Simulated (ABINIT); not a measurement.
GaSe:

```
Se Ga
1.0
     3.74200    0.00000    0.00000
    -1.87100    3.24067    0.00000
     0.00000    0.00000   15.91900
Se Ga
4 4
Direct
  0.66667 0.33333 0.40000
  0.33333 0.66667 0.90000
  0.66667 0.33333 0.10000
  0.33333 0.66667 0.60000
  0.66667 0.33333 0.82300
  0.33333 0.66667 0.32300
  0.66667 0.33333 0.67700
  0.33333 0.66667 0.17700
```

Program: ABINIT 10.8.3 (patched build). Alike in all runs: task single point; no spin polarisation; cell as given; k mesh 6 × 6 × 2; cutoff (eV) 463; smearing fermi-dirac 0.05 eV.

Order these runs on this cell by their pressure, lowest first.
A. level PBE; potentials or basis JTH PAW PBE v2.0
B. level LDA; potentials or basis JTH PAW LDA v2.0
C. level PBEsol; potentials or basis JTH PAW PBE v2.0

B (-1.9 GPa), C (0.1 GPa), A (3.0 GPa).

Caveats: this functional lacks dispersion, which binds the layers, so the pressure and a relaxed spacing across them are unreliable (some runs); the PAW data sets were made with another functional, which shifts forces and pressure a little (some runs).

Wall times with 8 atoms in the input: LDA single point, 2.4 min; PBE single point, 2.5 min; PBEsol single point, 3 min. They ran on one thread of Arm Neoverse V1. Launch command: `abinit run.abi > log 2>&1`. This isn't a like-for-like benchmark. The hosts were shared, so the times are rough.
